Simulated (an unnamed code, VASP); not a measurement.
## Two plane-wave programs on HgS

INCAR

```
  PREC = Accurate
  ENCUT = 520
  EDIFF = 1E-6
  ISMEAR = -1
  SIGMA = 0.05
  LREAL = False
  LASPH = True
  NELM = 80
  ALGO = Normal
  ISIF = 2
  LWAVE = False
  LCHARG = False
  LNONCOLLINEAR = True
  MAGMOM = 0 0 0 0 0 0
  LORBIT = 11
  LSORBIT = True
  GGA_COMPAT = False
  METAGGA = R2SCAN
  LMIXTAU = True
  NBANDS = 30
```

Contents of KPOINTS:

```
Automatic mesh
0
Gamma
  6 6 6
```

POSCAR

```
HgS
1.0
    0.0000000000      2.9258500000      2.9258500000
    2.9258500000      0.0000000000      2.9258500000
    2.9258500000      2.9258500000      0.0000000000
Hg S
1 1
Direct
    0.0000000000      0.0000000000      0.0000000000
    0.7500000000      0.7500000000      0.7500000000
```

File KPOINTS_OPT:

```
path GXWKGLUWLK,UX
20
line-mode
reciprocal
 0.0000000000  0.0000000000  0.0000000000  G
 0.5000000000  0.0000000000  0.5000000000  X

 0.5000000000  0.0000000000  0.5000000000  X
 0.5000000000  0.2500000000  0.7500000000  W

 0.5000000000  0.2500000000  0.7500000000  W
 0.3750000000  0.3750000000  0.7500000000  K

 0.3750000000  0.3750000000  0.7500000000  K
 0.0000000000  0.0000000000  0.0000000000  G

 0.0000000000  0.0000000000  0.0000000000  G
 0.5000000000  0.5000000000  0.5000000000  L

 0.5000000000  0.5000000000  0.5000000000  L
 0.6250000000  0.2500000000  0.6250000000  U

 0.6250000000  0.2500000000  0.6250000000  U
 0.5000000000  0.2500000000  0.7500000000  W

 0.5000000000  0.2500000000  0.7500000000  W
 0.5000000000  0.5000000000  0.5000000000  L

 0.5000000000  0.5000000000  0.5000000000  L
 0.3750000000  0.3750000000  0.7500000000  K

 0.6250000000  0.2500000000  0.6250000000  U
 0.5000000000  0.0000000000  0.5000000000  X
```

File input.yaml:

```yaml
crystal:
  lattice:
    - [0.0, 2.92585, 2.92585]
    - [2.92585, 0.0, 2.92585]
    - [2.92585, 2.92585, 0.0]
  atoms:
    - { symbol: Hg, position: [0.0, 0.0, 0.0] }
    - { symbol: S, position: [0.75, 0.75, 0.75] }
hamiltonian:
  xc: r2scan
  pseudopotentials: { kind: paw_fr }
magnetization:
  noncollinear: true
  spin_orbit: true
kpoints:
  mp_grid: { grid: [6, 6, 6] }
  band_path:
    path:
      - [[0.0, 0.0, 0.0], [0.5, 0.0, 0.5], [0.5, 0.25, 0.75], [0.375, 0.375, 0.75], [0.0, 0.0, 0.0], [0.5, 0.5, 0.5], [0.625, 0.25, 0.625], [0.5, 0.25, 0.75], [0.5, 0.5, 0.5], [0.375, 0.375, 0.75]]
      - [[0.625, 0.25, 0.625], [0.5, 0.0, 0.5]]
    npoints: 14
scf:
  occupations: { method: fermi_dirac, width: 0.05 }
  n_extra_bands: 6
output:
  forces: true
  stress: true
  eigenvalues: true
  fatbands: true
```

Measurements of this composition are mostly on another form, of space group No. 152.

Alike in both runs: task band structure; functional r2SCAN; k mesh 6 × 6 × 6; occupations fermi-dirac, width 0.05 eV; spin-orbit coupling, no magnetisation.

|  | VASP | unnamed code |
| --- | --- | --- |
| version | VASP 6.6.1 | unnamed code |
| potentials or method | VASP PAW PBE potentials, release 64 (Hg, S) | unnamed-code PAW |
| plane-wave cutoff (eV) | 520 | 500 |
| valence electrons in the cell | 18 | 26 |

VASP gave:

* gap on the k mesh at the Fermi level (eV): 0.13
* least direct gap on the mesh (eV): 0.13
* gap along the band path (eV): 0.04
* pressure (GPa): 2.4

Problem. Estimate the unnamed code's values.

Solution. gap on the k mesh at the Fermi level (eV): 0.12; least direct gap on the mesh (eV): 0.12; gap along the band path (eV): 0.04; pressure (GPa): 1.8.

The two sets of potentials don't hold the same shells in valence.

Caveats: the PAW data sets were made with another functional, which shifts forces and pressure a little (VASP); the k mesh misses the band edges, so the gap on the mesh is wider than the one along the path (unnamed code); the PAW data sets come from PBE, with cores solved anew for the run's functional, which leaves a small shift of forces and pressure (unnamed code).

Cost of the runs:

- unnamed code: 55 s of wall time on 2 threads of an Intel Xeon at 2.5 GHz (Skylake/Cascade Lake), started by `dft run input.yaml --threads 2 --pin off --max-ram 5632MiB --backend cpu --events-out ev --progress --plain --runs-dir out`.

Each run was timed once on a shared host, so it is rough. A run may also have computed things that aren't shown. The unnamed code was a development build.
